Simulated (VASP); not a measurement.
# Fe (Im-3m) in VASP: notebook

One crystal, Fe, is run at these levels: PBE, PBEsol; tasks: equation of state.

All numbers are computed with VASP 6.6.1; they aren't measurements. Logs are shortened: lines on timing, memory, paths and dates and some standing lists are left out, and cuts for length are marked.

## 1. The structure

Symmetry: Im-3m, No. 229, cubic system. The conventional cell has a = 2.886 Å, b = 2.886 Å, c = 2.886 Å, α = 90.00°, β = 90.00°, γ = 90.00°. Fe (site symmetry m-3m) is surrounded by 8 Fe at 2.50 Å.

## 2. Equation of state, PBE, collinear spin, ferromagnetic start, 11.30 Å³/atom (volume scaled by 0.94)

File INCAR:

```
SYSTEM = Fe
PREC = Accurate ; ENCUT = 520
EDIFF = 1E-7 ; ISMEAR = -1
SIGMA = 0.05 ; LREAL = .False.
LASPH = .True. ; NELM = 120
ALGO = Normal ; ISIF = 2
LWAVE = .False. ; LCHARG = .False.
ISPIN = 2 ; MAGMOM = 3
LORBIT = 11 ; LMAXMIX = 4
GGA = PE ; NBANDS = 14
```

File KPOINTS:

```
Automatic mesh
0
Gamma
  13 13 13
  0 0 0
```

File POSCAR:

```
Fe
1.0
   -1.4135427549      1.4135427549      1.4135427549
    1.4135427549     -1.4135427549      1.4135427549
    1.4135427549      1.4135427549     -1.4135427549
Fe
1
Direct
    0.0000000000      0.0000000000      0.0000000000
```

Potentials or basis: VASP PAW PBE potentials, release 64 (Fe).

On the command line:

```console
> cat potpaw_PBE.64/Fe/POTCAR > POTCAR
> mpirun -np 1 vasp_std > vasp.out
```

OUTCAR:

```text
SYSTEM = Fe
   PREC = Accurate
   ENCUT = 520
   EDIFF = 1E-7
   ISMEAR = -1
   LREAL = .False.
   LASPH = .True.
   NELM = 120
   ISIF = 2
   ISPIN = 2
   LORBIT = 11
   GGA = PE

 ion  position               nearest neighbor table
   1  0.000  0.000  0.000-

  LATTYP: Found a body centered cubic cell.
 ALAT       =     2.8270855098

  Lattice vectors:

 A1 = (  -1.4135427549,   1.4135427549,   1.4135427549)
 A2 = (   1.4135427549,  -1.4135427549,   1.4135427549)
 A3 = (   1.4135427549,   1.4135427549,  -1.4135427549)

Analysis of symmetry for initial positions (statically):
=====================================================================
 Subroutine PRICEL returns:
 Original cell was already a primitive cell.

 Routine SETGRP: Setting up the symmetry group for a
 body centered cubic supercell.

 Subroutine GETGRP returns: Found 48 space group operations
 (whereof 48 operations were pure point group operations)
 out of a pool of 48 trial point group operations.

The static configuration has the point symmetry O_h .

Analysis of symmetry for dynamics (positions and initial velocities):
=====================================================================
 Subroutine PRICEL returns:
 Original cell was already a primitive cell.

 Routine SETGRP: Setting up the symmetry group for a
 body centered cubic supercell.

 Subroutine GETGRP returns: Found 48 space group operations
 (whereof 48 operations were pure point group operations)
 out of a pool of 48 trial point group operations.

The dynamic configuration has the point symmetry O_h .

Analysis of structural, dynamic, and magnetic symmetry:
=====================================================================
 Subroutine PRICEL returns:
 Original cell was already a primitive cell.

 Routine SETGRP: Setting up the symmetry group for a
 body centered cubic supercell.

 Subroutine GETGRP returns: Found 48 space group operations
 (whereof 48 operations were pure point group operations)
 out of a pool of 48 trial point group operations.

The overall configuration has the point symmetry O_h .

 Subroutine INISYM returns: Found 48 space group operations
 (whereof 48 operations are pure point group operations),
 and found     1 'primitive' translations

----------------------------------------------------------------------------------------

                                     Primitive cell

  volume of cell :      11.2976

  direct lattice vectors                    reciprocal lattice vectors
    -1.413542755  1.413542755  1.413542755     0.000000000  0.353721172  0.353721172
     1.413542755 -1.413542755  1.413542755     0.353721172  0.000000000  0.353721172
     1.413542755  1.413542755 -1.413542755     0.353721172  0.353721172  0.000000000

  length of vectors
     2.448327870  2.448327870  2.448327870     0.500237279  0.500237279  0.500237279

  position of ions in fractional coordinates (direct lattice)
     0.000000000  0.000000000  0.000000000

  ion indices of the primitive-cell ions
   primitive index   ion index
                 1           1

----------------------------------------------------------------------------------------

 KPOINTS: Automatic mesh

Automatic generation of k-mesh.
 Grid dimensions read from file:
 generate k-points for:   13   13   13

 Generating k-lattice:

  Cartesian coordinates                     Fractional coordinates (reciprocal lattice)
     0.000000000  0.027209321  0.027209321     0.076923077  0.000000000  0.000000000
     0.027209321  0.000000000  0.027209321     0.000000000  0.076923077  0.000000000
     0.027209321  0.027209321  0.000000000     0.000000000  0.000000000  0.076923077

  Length of vectors
     0.038479791  0.038479791  0.038479791

  Shift w.r.t. Gamma in fractional coordinates (k-lattice)
     0.000000000  0.000000000  0.000000000

 Subroutine IBZKPT returns following result:
 ===========================================

 Found     84 irreducible k-points:

 Following reciprocal coordinates:
            Coordinates               Weight
  0.000000  0.000000  0.000000      1.000000
  0.076923  0.000000  0.000000     12.000000
  0.153846  0.000000  0.000000     12.000000
  0.230769  0.000000  0.000000     12.000000
  0.307692  0.000000  0.000000     12.000000
  0.384615  0.000000  0.000000     12.000000
[... 42 lines left out ...]
 -0.384615 -0.384615  0.076923     24.000000
  0.153846  0.153846  0.153846      8.000000
 [... further k-points ...]
   k-points           NKPTS =     84   k-points in BZ     NKDIM =     84   number of bands    NBANDS=     14
   number of dos      NEDOS =    301   number of ions     NIONS =      1
   total plane-waves  NPLWV =   5832
   dimension x,y,z NGX =    18 NGY =   18 NGZ =   18
   dimension x,y,z NGXF=    36 NGYF=   36 NGZF=   36
   ions per type =               1
   NGX,Y,Z   is equivalent  to a cutoff of  12.22, 12.22, 12.22 a.u.
   NGXF,Y,Z  is equivalent  to a cutoff of  24.44, 24.44, 24.44 a.u.
 SYSTEM =  Fe
   PREC   = accura    normal or accurate (medium, high low for compatibility)
   ISTART =      0    job   : 0-new  1-cont  2-samecut
   ICHARG =      2    charge: 1-file 2-atom 10-const
   ISPIN  =      2    spin polarized calculation?
   LNONCOLLINEAR =      F non collinear calculations
   LSORBIT =      F    spin-orbit coupling
   LASPH  =      T    aspherical Exc in radial PAW
   ENCUT  =  520.0 eV  38.22 Ry    6.18 a.u.   4.55  4.55  4.55*2*pi/ulx,y,z
   NELM   =    120;   NELMIN=  2; NELMDL= -5     # of ELM steps
   EDIFF  = 0.1E-06   stopping-criterion for ELM
   LREAL  =      F    real-space projection
   EDIFFG = 0.1E-05   stopping-criterion for IOM
   NSW    =      0    number of steps for IOM
   IBRION =     -1    ionic relax: 0-MD 1-quasi-New 2-CG
   NFREE  =      0    steps in history (QN), initial steepest desc. (CG)
   ISIF   =      2    stress and relaxation
   ISYM   =      2    0-nonsym 1-usesym 2-fastsym
   POTIM  = 0.5000    time-step for ionic-motion
   TEBEG  =    0.0;   TEEND  =   0.0 temperature during run
   PSTRESS=    0.0 pullay stress
   NELECT =       8.0000    total number of electrons
   NUPDOWN=      -1.0000    fix difference up-down
   EMIN   =  10.00;   EMAX   =-10.00  energy-range for DOS
   EFERMI =   0.00;   METHOD = LEGACY
   ISMEAR =    -1;   SIGMA  =   0.05  broadening in eV -4-tet -1-fermi 0-gaus
   EFERMI_NEDOS =   21; number of points for ismear=-14 and -15
   IALGO  =     38    algorithm
   IMIX   =      4    mixing-type and parameters
     AMIX     =   0.40;   BMIX     =  1.00
     AMIX_MAG =   1.60;   BMIX_MAG =  1.00
  volume/ion in A,a.u.               =      11.30        76.24
  Fermi-wavevector in a.u.,A,eV,Ry     =   1.459181  2.757453 28.969656  2.129210
  Thomas-Fermi vector in A             =   2.575778
   LORBIT       =     11    0 simple, 1 ext, 2 COOP (PROOUT), +10 PAW based schemes
   GGA     = PE    functional components
   LHFCALC =     F    Hartree Fock is set to
   AEXX    =    0.0000 exact exchange contribution
   IVDW    =     0    specifies the selected vdW correction
   LEPSILON=     F    determine dielectric tensor
   LRPA    =     F    only Hartree local field effects (RPA)
 spin polarized calculation
  energy-cutoff  :      520.00
  volume of cell :       11.30
 maximum number of plane-waves:       321
   NGX =  9   NGY =  9   NGZ =  9

 number of electron       8.0000009 magnetization       2.1290062

 Free energy of the ion-electron system (eV)
  ---------------------------------------------------
  ext. energy  EPLUGINS =         0.00000000
  ---------------------------------------------------
  free energy    TOTEN  =        -8.24455650 eV

  energy without entropy =       -8.23574724  energy(sigma->0) =       -8.24015187

 E-fermi :   5.8878     XC(G=0): -13.1502

 val. band max:        5.8862205284   @ k =  -0.3846   0.4615   0.3077
 cond. band min:       5.8880525101   @ k =  -0.3846   0.4615   0.1538
 fundamental gap:      0.0018319817
 Fermi energy:         5.8877955259

 spin component 1

 k-point     1 :       0.0000    0.0000    0.0000
  band No.  band energies     occupation
      1      -2.5780      1.00000
      2       3.5892      1.00000
      3       3.5892      1.00000
      4       3.5892      1.00000
      5       4.7901      1.00000
      6       4.7901      1.00000
      7      30.9630      0.00000
      8      30.9630      0.00000
      9      30.9630      0.00000
     10      36.0772      0.00000
     11      36.0772      0.00000
     12      38.4256      0.00000
     13      38.4256      0.00000
     14      38.4256      0.00000
[... 649 lines left out ...]
      1       1.0358      1.00000
      2       2.7741      1.00000
      3       3.8444      1.00000
      4       4.7621      1.00000
      5       5.8787      0.54537
      6       5.9084      0.39859
      7      16.0475      0.00000
      8      24.6993      0.00000
      9      25.4659      0.00000
     10      31.4724      0.00000
     11      33.6333      0.00000
     12      36.7679      0.00000
     13      44.2503      0.00000
     14      48.6379      0.00000

 [... further k-points ...]

 spin component 2

 k-point     1 :       0.0000    0.0000    0.0000
  band No.  band energies     occupation
      1      -2.4242      1.00000
      2       5.4243      0.99991
      3       5.4244      0.99991
      4       5.4245      0.99991
      5       7.5139      0.00000
      6       7.5140      0.00000
      7      30.7043      0.00000
      8      30.7043      0.00000
      9      30.7043      0.00000
     10      36.2760      0.00000
     11      36.2760      0.00000
     12      39.0419      0.00000
     13      39.0419      0.00000
     14      39.0419      0.00000
[... 649 lines left out ...]
      1       1.9849      1.00000
      2       4.4464      1.00000
      3       5.2460      1.00000
      4       7.1025      0.00000
      5       7.9530      0.00000
      6       8.0952      0.00000
      7      17.0236      0.00000
      8      24.8690      0.00000
      9      26.0316      0.00000
     10      31.9135      0.00000
     11      34.1779      0.00000
     12      37.0172      0.00000
     13      44.6504      0.00000
     14      49.1144      0.00000

 [... further k-points ...]

------------------------ aborting loop because EDIFF is reached ----------------------------------------

 total charge

# of ion       s       p       d       tot
------------------------------------------
    1        0.490   0.546   6.244   7.279

 magnetization (x)

# of ion       s       p       d       tot
------------------------------------------
    1       -0.013  -0.058   2.198   2.127

  FORCE on cell =-STRESS in cart. coord.  units (eV):
  Direction    XX          YY          ZZ          XY          YZ          ZX
  --------------------------------------------------------------------------------------
  -------------------------------------------------------------------------------------
  Total       -0.0004056     -0.0004056     -0.0004056      0.0000000      0.0000000      0.0000000
  in kB       -0.0575216     -0.0575216     -0.0575216      0.0000000      0.0000000      0.0000000
  external PRESSURE =      -0.0575216 kB  Pullay stress =       0.0000000 kB

 VOLUME and BASIS-vectors are now :
 -----------------------------------------------------------------------------
  energy-cutoff  :      520.00
  volume of cell :       11.30
      direct lattice vectors                 reciprocal lattice vectors
    -1.413542755  1.413542755  1.413542755     0.000000000  0.353721172  0.353721172
     1.413542755 -1.413542755  1.413542755     0.353721172  0.000000000  0.353721172
     1.413542755  1.413542755 -1.413542755     0.353721172  0.353721172  0.000000000

 POSITION                                       TOTAL-FORCE (eV/Angst)
 -----------------------------------------------------------------------------------
      0.00000      0.00000      0.00000        -0.000000      0.000000      0.000000
 -----------------------------------------------------------------------------------
    total drift:                                0.000000     -0.000000      0.000000

  FREE ENERGIE OF THE ION-ELECTRON SYSTEM (eV)
  ---------------------------------------------------
  free  energy   TOTEN  =        -8.2445565042 eV

  energy  without entropy=       -8.2357472353  energy(sigma->0) =       -8.24015187

 total charge

# of ion       s       p       d       tot
------------------------------------------
    1        0.490   0.546   6.244   7.279

 magnetization (x)

# of ion       s       p       d       tot
------------------------------------------
    1       -0.013  -0.058   2.198   2.127
```

Wall time 54 s (1 thread of AMD EPYC 7R43 (Zen 3), shared host); peak memory 0.1 GiB.

What came out:

```
Free energy                                           : -8.2446 eV
Pressure                                              : 0.0 GPa
Band gap on the k mesh                                : none (metal or under the smearing width)
Net moment                                            : 2.13 μB per cell
Site moments                                          : Fe +2.13 μB
Valence electrons inside the program's atomic spheres : Fe 7.28
```

## 3. Equation of state, PBE, collinear spin, ferromagnetic start, 11.54 Å³/atom (volume scaled by 0.96)

File INCAR:

```
PREC = Accurate ; ENCUT = 520
EDIFF = 1E-7 ; ISMEAR = -1
SIGMA = 0.05 ; LREAL = False
LASPH = True ; NELM = 100
ALGO = Normal ; ISIF = 2
LWAVE = False ; LCHARG = False
ISPIN = 2 ; MAGMOM = 3
LORBIT = 11 ; LMAXMIX = 4
GGA = PE ; NBANDS = 14
```

File KPOINTS:

```
regular mesh
0
Gamma
  13 13 13
```

File POSCAR:

```
Fe
1.0
   -1.4234976093      1.4234976093      1.4234976093
    1.4234976093     -1.4234976093      1.4234976093
    1.4234976093      1.4234976093     -1.4234976093
Fe
1
Direct
    0.0000000000      0.0000000000      0.0000000000
```

Potentials or basis: VASP PAW PBE potentials, release 64 (Fe).

On the command line:

```console
> cat potpaw_PBE.64/Fe/POTCAR > POTCAR
> mpirun -np 1 vasp_std > vasp.out
```

Run time: 47 s. Hardware: 1 thread of AMD EPYC 7R43 (Zen 3), shared host; peak memory 0.1 GiB.

Results (log left out):

| Item | Value |
| --- | --- |
| Free energy | -8.2416 eV |
| Pressure | -3.8 GPa |
| Band gap on the k mesh | none (metal or under the smearing width) |
| Net moment | 2.16 μB per cell |
| Site moments | Fe +2.17 μB |
| Valence electrons inside the program's atomic spheres | Fe 7.24 |

## 4. Equation of state, PBE, collinear spin, ferromagnetic start, 11.78 Å³/atom (volume scaled by 0.98)

File INCAR:

```
ALGO = Normal
EDIFF = 1E-7
ENCUT = 520
GGA = PE
ISIF = 2
ISMEAR = -1
ISPIN = 2
LASPH = True
LCHARG = False
LMAXMIX = 4
LORBIT = 11
LREAL = False
LWAVE = False
MAGMOM = 3
NBANDS = 14
NELM = 100
PREC = Accurate
SIGMA = 0.05
```

File KPOINTS:

```
k-points
0
Gamma
  13 13 13
```

File POSCAR:

```
Fe
1.0
   -1.4333151444      1.4333151444      1.4333151444
    1.4333151444     -1.4333151444      1.4333151444
    1.4333151444      1.4333151444     -1.4333151444
Fe
1
Direct
    0.0000000000      0.0000000000      0.0000000000
```

On the command line:

```console
> cat potpaw_PBE.64/Fe/POTCAR > POTCAR
> mpirun -np 1 vasp_std > vasp.out
```

Wall time 35 s (1 thread of AMD EPYC 7R43 (Zen 3), shared host); peak memory 0.1 GiB.

Results (log left out):

* Free energy: -8.2334 eV
* Pressure: -6.9 GPa
* Band gap on the k mesh: none (metal or under the smearing width)
* Net moment: 2.21 μB per cell
* Site moments: Fe +2.22 μB
* Valence electrons inside the program's atomic spheres: Fe 7.20

## 5. Equation of state, PBE, collinear spin, ferromagnetic start, 12.26 Å³/atom (volume scaled by 1.02)

File INCAR:

```
SYSTEM = Fe
ALGO = Normal
EDIFF = 1E-7
ENCUT = 520
GGA = PE
ISIF = 2
ISMEAR = -1
ISPIN = 2
LASPH = .TRUE.
LCHARG = .FALSE.
LMAXMIX = 4
LORBIT = 11
LREAL = .FALSE.
LWAVE = .FALSE.
MAGMOM = 3
NBANDS = 14
NELM = 100
PREC = Accurate
SIGMA = 0.05
```

File KPOINTS:

```
k-points
0
G
  13 13 13
  0 0 0
```

File POSCAR:

```
Fe
1.0
   -1.4525565699      1.4525565699      1.4525565699
    1.4525565699     -1.4525565699      1.4525565699
    1.4525565699      1.4525565699     -1.4525565699
Fe
1
Direct
    0.0000000000      0.0000000000      0.0000000000
```

On the command line:

```console
> cat potpaw_PBE.64/Fe/POTCAR > POTCAR
> mpirun -np 1 vasp_std > vasp.out
```

It took 50 s on 1 thread of AMD EPYC 7R43 (Zen 3), shared host; peak memory 0.11 GiB.

It converged, with:

| Quantity | Value |
| --- | --- |
| Free energy | -8.2063 eV |
| Pressure | -11.0 GPa |
| Band gap on the k mesh | none (metal or under the smearing width) |
| Net moment | 2.36 μB per cell |
| Site moments | Fe +2.37 μB |
| Valence electrons inside the program's atomic spheres | Fe 7.12 |

## 6. Equation of state, PBE, collinear spin, ferromagnetic start, 12.50 Å³/atom (volume scaled by 1.04)

File INCAR:

```
SYSTEM = Fe
PREC = Accurate
ENCUT = 520
EDIFF = 1E-7
ISMEAR = -1
SIGMA = 0.05
LREAL = .FALSE.
LASPH = .TRUE.
NELM = 120
ALGO = Normal
ISIF = 2
LWAVE = .FALSE.
LCHARG = .FALSE.
ISPIN = 2
MAGMOM = 3
LORBIT = 11
LMAXMIX = 4
GGA = PE
NBANDS = 14
```

File KPOINTS:

```
regular mesh
0
G
  13 13 13
  0 0 0
```

File POSCAR:

```
Fe
1.0
   -1.4619890197      1.4619890197      1.4619890197
    1.4619890197     -1.4619890197      1.4619890197
    1.4619890197      1.4619890197     -1.4619890197
Fe
1
Direct
    0.0000000000      0.0000000000      0.0000000000
```

Potentials or basis: VASP PAW PBE potentials, release 64 (Fe).

On the command line:

```console
> cat potpaw_PBE.64/Fe/POTCAR > POTCAR
> mpirun -np 1 vasp_std > vasp.out
```

It took 61 s on 1 thread of AMD EPYC 7R43 (Zen 3), shared host; peak memory 0.1 GiB.

Results (log left out):

```
Free energy                                           : -8.1888 eV
Pressure                                              : -12.2 GPa
Band gap on the k mesh                                : none (metal or under the smearing width)
Net moment                                            : 2.44 μB per cell
Site moments                                          : Fe +2.46 μB
Valence electrons inside the program's atomic spheres : Fe 7.09
```

## 7. Equation of state, PBE, collinear spin, ferromagnetic start, 12.74 Å³/atom (volume scaled by 1.06)

File INCAR:

```
SYSTEM = Fe
ALGO = Normal
EDIFF = 1E-7
ENCUT = 520
GGA = PE
ISIF = 2
ISMEAR = -1
ISPIN = 2
LASPH = .True.
LCHARG = .False.
LMAXMIX = 4
LORBIT = 11
LREAL = .False.
LWAVE = .False.
MAGMOM = 3
NBANDS = 14
NELM = 100
PREC = Accurate
SIGMA = 0.05
```

File KPOINTS:

```
k-points
0
Gamma
  13 13 13
  0 0 0
```

File POSCAR:

```
Fe
1.0
   -1.4713013028      1.4713013028      1.4713013028
    1.4713013028     -1.4713013028      1.4713013028
    1.4713013028      1.4713013028     -1.4713013028
Fe
1
Direct
    0.0000000000      0.0000000000      0.0000000000
```

On the command line:

```console
> cat potpaw_PBE.64/Fe/POTCAR > POTCAR
> mpirun -np 1 vasp_std > vasp.out
```

Wall time 54 s (1 thread of AMD EPYC 7R43 (Zen 3), shared host); peak memory 0.11 GiB.

It converged, with:

| Quantity | Value |
| --- | --- |
| Free energy | -8.1701 eV |
| Pressure | -12.8 GPa |
| Band gap on the k mesh | none (metal or under the smearing width) |
| Net moment | 2.54 μB per cell |
| Site moments | Fe +2.56 μB |
| Valence electrons inside the program's atomic spheres | Fe 7.06 |

## 8. Equation of state, PBE, collinear spin, ferromagnetic start

No new run: the results of the series are fitted here.

What came out:

| Property | Result |
| --- | --- |
| Equilibrium volume | 11.30 Å³/atom (rough: see the caveat) |
| Bulk modulus | 203 GPa (rough) |

Energy against volume, from the lowest point:
```tsv
volume (Å³/atom)	energy (meV/atom)
11.298	0.00
11.538	2.97
11.778	11.11
12.019	23.15
12.259	38.24
12.499	55.77
12.740	74.45
```

Caveat: the fit is doubtful: noisy points or a state that changes with volume; the minimum lies near or beyond the end of the volumes run.

(Part 1 of 2 ends here.)
